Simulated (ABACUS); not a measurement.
# PbS (Galena): equation of state with revPBE

PbS (Galena):

```
CELL_PARAMETERS angstrom
0.00000 2.96575 2.96575
2.96575 0.00000 2.96575
2.96575 2.96575 0.00000
ATOMIC_POSITIONS crystal
Pb 0.00000 0.00000 0.00000
S 0.50000 0.50000 0.50000
```

```
Program                                       : ABACUS 3.10.1
Task                                          : equation of state
Functional                                    : revPBE
Potentials or basis                           : GBRV ultrasoft 1.5 PBE
Cutoff                                        : 544 eV
Density cutoff                                : 4354 eV
Basis                                         : plane waves
k mesh                                        : 6 × 6 × 6
Occupations                                   : fermi-dirac, width 0.05 eV
Spin                                          : no spin polarisation
Radial cutoff of the potentials (pseudo_rcut) : 10 bohr
SCF threshold on the density                  : 1e-08
Max SCF steps                                 : 100
Eigensolver                                   : dav
Mixing                                        : broyden
Mixing share                                  : 0.7
Symmetry key                                  : 1
Bands                                         : 14
```

The equilibrium volume is 27.74 Å³/atom (rough: see the caveat) and the bulk modulus is 49 GPa (rough).

Energy against volume, from the lowest point:
```
volume (Å³/atom)  energy (meV/atom)
          24.521              70.82
          25.564              30.14
          26.607               7.61
          27.651               0.00
```

All runs of the series together: 88 s on 4 threads of Intel(R) Xeon(R) Platinum 8375C CPU @ 2.90GHz (Ice Lake), on a shared host.

Caveat: the minimum lies near or beyond the end of the volumes run; the potentials were made for another functional, which shifts forces and pressure. The run has no spin-orbit coupling, so splittings on Pb are missing.
